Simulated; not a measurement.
Crystal: Ni3Ge.

```
Ge Ni
1.0
     3.53033    0.00000    0.00000
     0.00000    3.53033    0.00000
     0.00000    0.00000    3.53033
Ge Ni
1 3
Direct
  0.00000 0.00000 0.00000
  0.50000 0.50000 0.00000
  0.00000 0.50000 0.50000
  0.50000 0.00000 0.50000
```

The cell comes from a database or a generator and needn't be the stable form of this composition.

Base run:

| Quantity | Value |
| --- | --- |
| Program | unnamed code |
| Functional | LDA |
| Potentials or basis | all-electron LAPW, scalar-relativistic |
| Cutoff | 285 eV (chosen from the basis error) |
| Basis error allowed | 0.002 eV/atom |
| k mesh | 8 × 8 × 8 |
| Occupations | fermi-dirac, width 0.05 eV |
| Spin | collinear spin, ferromagnetic start |
| Starting moments | [0.0, 1.0, 1.0, 1.0] μB |

Its results: pressure -7.8 GPa; net moment 0.00 μB per cell.

Q: The run is repeated on the same cell with these changes: functional from LDA to r2SCAN. What comes out?

A: Pressure 0.3 GPa; net moment -0.16 μB per cell; site moments Ge +0.01; Ni -0.06 μB.

Caveats: the starting moments weren't kept.

Wall-clock times with 4 atoms in the input: LDA band structure, 39 s; r2SCAN band structure, 71 s. They ran on 4 threads of Arm Neoverse N1. The times give a sense of scale, and aren't a controlled comparison. The hosts were shared, so the times are rough. The program was a development build.
